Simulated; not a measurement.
## AlRu (Pm-3m), two-dimensional strain map

These are results of DFT PBE, scalar-relativistic, plane waves, PAW, not measurements. The runs took a 420 eV cutoff, a Γ-centred 16×16×16 mesh and Gaussian smearing (0.15 eV). No spin polarisation. Energies are free energies at this smearing, counted from the undisturbed cell; pressure is positive in compression.

The starting cell (as given, not relaxed at this level; it stands at 2.6 GPa, and it needn't be the usual structure):

```xyz
2
Lattice="2.9916 0.0000 0.0000 0.0000 2.9916 0.0000 0.0000 0.0000 2.9916" Properties=species:S:1:pos:R:3 pbc="T T T"
Al    0.0000    0.0000    0.0000
Ru    1.4958    1.4958    1.4958
```

The cell is strained by p along both x and y and by q along z, fractional coordinates fixed. Points are written (p, q).

p was sampled at -0.030, -0.015, 0.000, 0.015, 0.030 and q at -0.030, -0.015, 0.000, 0.015, 0.030.

Problem. Where on the computed points is the energy highest, and how high?

Solution. At (-0.030, -0.030): 99.6 meV/atom.

Problem. Away from (0, 0), which computed point is lowest?

Solution. (0.000, 0.015): -0.3 meV/atom.

The map, in meV/atom:

```
 p \ q  -0.030  -0.015  0.000  0.015  0.030
-0.030    99.6    72.4   52.8   40.0   33.5
-0.015    48.9    28.8   16.1    9.9    9.5
 0.000    19.9     6.5    0.0   -0.3    5.0
 0.015    10.4     3.0    2.2    7.3   17.7
 0.030    18.0    16.0   20.4   30.4   45.5
```

Run times: 25 of the runs behind this (PBE single point; inputs of 2 atoms) took 1.5 to 5 s of wall time each (median 3.4 s), on one thread of Intel Xeon 6975P-C (Granite Rapids) or Intel Xeon at 2.7 GHz. Launch command: `dft run input.yaml --threads 1 --pin off --max-ram 2560MiB --backend cpu --events-out ev --progress --plain --runs-dir out`. The hosts were shared with other jobs. The program was a development build.
